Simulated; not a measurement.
## Field gradients at the nuclei of TlBiS$_{2}$

```xyz
4
Lattice="2.0520 1.1848 7.2907 -2.0520 1.1848 7.2907 0.0000 -2.3695 7.2907" Properties=species:S:1:pos:R:3 pbc="T T T"
Tl    0.0000    0.0000   10.9360
Bi    0.0000    0.0000    0.0000
S     0.0000    0.0000    5.7392
S     0.0000    0.0000   16.1328
```

Atom numbers follow the list: Tl1, Bi2, S3, S4.

The structure is an experimental refinement, used without relaxation.

Methods: DFT, PBEsol, all-electron PAW with datasets made for the crystal, scalar-relativistic; DFT, PBEsol, PAW with the program's default frozen-core files, scalar-relativistic.

For the crystal-made all-electron datasets (AE datasets): a Γ-centred 8×8×8 k mesh, Fermi–Dirac smearing of 0.03 eV, cutoff 260 eV (chosen by the program for this cell), no spin polarisation. PAW takes a cutoff of 420 eV at this cell (files made with PBE, cores remade for this functional). The runs share mesh, smearing and spin set-up.

No spin–orbit coupling: at heavy atoms the gradients can be off by tens of per cent for that reason.

Vzz is the principal value of largest size of the traceless field-gradient tensor, in 10²¹ V/m², and η = (Vxx − Vyy)/Vzz with |Vzz| ≥ |Vyy| ≥ |Vxx|.

```csv
site,site symmetry,"Vzz (η), AE datasets","Vzz (η), PAW"
Tl1,-3m,-7.45 (η = 0.00),-7.18 (η = 0.00)
Bi2,-3m,1.76 (η = 0.00),1.63 (η = 0.00)
S3,3m,-0.53 (η = 0.00),-0.53 (η = 0.00)
```

The Cartesian tensor at Tl1 from AE datasets, in 10²¹ V/m²:

```
 3.73  0.00  0.00
 0.00  3.73  0.00
 0.00  0.00 -7.45
```

Task: Taking Q(S-33) = -0.0678 b, what quadrupole coupling constant follows at S3 from AE datasets?

Result: Cq = eQVzz/h = 24.180 MHz × -0.0678 × (-0.53) = 0.869 MHz.

Timing: of two timed runs behind this (inputs of 4 atoms), the shorter took 37 s of wall time and the longer 40 s, on one thread of Arm Neoverse V2. Launch command: `dft run input.yaml --threads 1 --pin off --max-ram 4096MiB --backend cpu --events-out ev --progress --plain --runs-dir out`. The hosts were shared, and the program was a development build.
